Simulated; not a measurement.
AlP: H interstitial

The calculation used DFT PBE, scalar-relativistic, plane waves, PAW. (420 eV cutoff, 2×2×2 k-mesh, shifted by half a step, Gaussian smearing of 0.01 eV, collinear spin in charge 0 alone)

Host crystal, relaxed:

```
Al P
1.0
     3.88762    0.00000    0.00000
    -1.94381    3.36678    0.00000
     0.00000    0.00000    6.38084
Al P
2 2
Direct
  0.33333 0.66667 0.00005
  0.66667 0.33333 0.50005
  0.33333 0.66667 0.37495
  0.66667 0.33333 0.87495
```

Supercell of 48 atoms, rows in host cell vectors: -2 0 -1; 2 2 -1; 0 -2 -1. Atoms relax at the host's cell, keeping the symmetry that the supercell leaves at the site. The cell is small, so energies carry finite-size errors of tenths of an eV. The host's Kohn–Sham gap is 1.96 eV. Atoms are taken from and returned to the elements' standard states. Charged cells are corrected for image charges with the computed static dielectric tensor (mean 10.5) and aligned with the host's potential at far atoms (alignment terms reach 0.05 eV). No band-filling term is added, and the Fermi level counts from the host's valence band top.

Defect: H interstitial at (0.000, 0.000, 0.429) of the host cell.

Question: What is the formation energy of the neutral defect?

Answer: 1.96 eV.

Question: Does the neutral defect carry a moment, and how do its surroundings relax?

Answer: It changes the cell's moment by 1.00 μB. The nearest neighbours before are 3 P at 2.27 Å, 3 Al at 2.29 Å; after relaxation the atoms near the site are 3 Al at 2.21 Å, 3 P at 2.58 Å; the largest move is 0.82 Å.

Question: Charges +1, 0, -1 were computed. Which is stable where in the gap?

Answer: Among the charges computed the stable one is +1 at the valence band top, changing to -1 at 0.34 eV. Other sites of the defect weren't tried. Levels between neighbouring charges: (+1/0) 0.38 eV, (0/-1) 0.30 eV.

Run times: 7 of the runs behind this took 1.9 s to 4.3 min of wall time each (median 5.6 s), on 1 to 4 threads of Arm Neoverse V1 or Intel Xeon 6975P-C (Granite Rapids), where recorded. Among them: PBE single point (48 atoms), 4.6 s on 4 threads; PBE relaxation (3 runs, 49 atoms), 85 s to 4.3 min each on 4 threads. The times give a sense of scale, and aren't a controlled comparison. Some machines were shared with other jobs. The program was a development build.
